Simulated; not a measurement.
Crystal: GaCuSe2.

```
Se Ga Cu
1.0
    -2.80955    2.80955    5.51300
     2.80955   -2.80955    5.51300
     2.80955    2.80955   -5.51300
Se Ga Cu
4 2 2
Cartesian
  1.4048 -1.4013 4.1348
  1.4013 1.4048 6.8913
  1.4048 4.2108 -1.3783
  1.4083 1.4048 1.3783
  2.8096 0.0000 2.7565
  0.0000 0.0000 5.5130
  0.0000 2.8096 2.7565
  0.0000 0.0000 0.0000
```

Base run:

| Property | Result |
| --- | --- |
| Program | unnamed code |
| Functional | r2SCAN |
| Potentials or basis | all-electron LAPW, scalar-relativistic |
| Cutoff | 297 eV (chosen from the basis error) |
| Basis error allowed | 0.002 eV/atom |
| k mesh | 7 × 7 × 7 |
| Occupations | fermi-dirac, width 0.05 eV |
| Spin | no spin polarisation |

Its results: band gap on the k mesh 0.64 eV, direct; pressure 0.4 GPa; largest force 0.235 eV/Å.

Task: The run is repeated on the same cell with these changes: functional from r2SCAN to PBEsol. What comes out?

Result: Band gap on the k mesh 0.16 eV, direct; pressure -0.7 GPa; largest force 0.432 eV/Å.

r2SCAN gives the wider gap, since meta-GGAs in the generalised Kohn-Sham scheme recover part of the derivative discontinuity.

Wall-clock times with 8 atoms in the input: PBEsol band structure, 82 s; r2SCAN band structure, 99 s. They ran on 4 threads of Intel Xeon 6975P-C (Granite Rapids). This isn't a like-for-like benchmark. The hosts were shared, so the times are rough. The program was a development build.
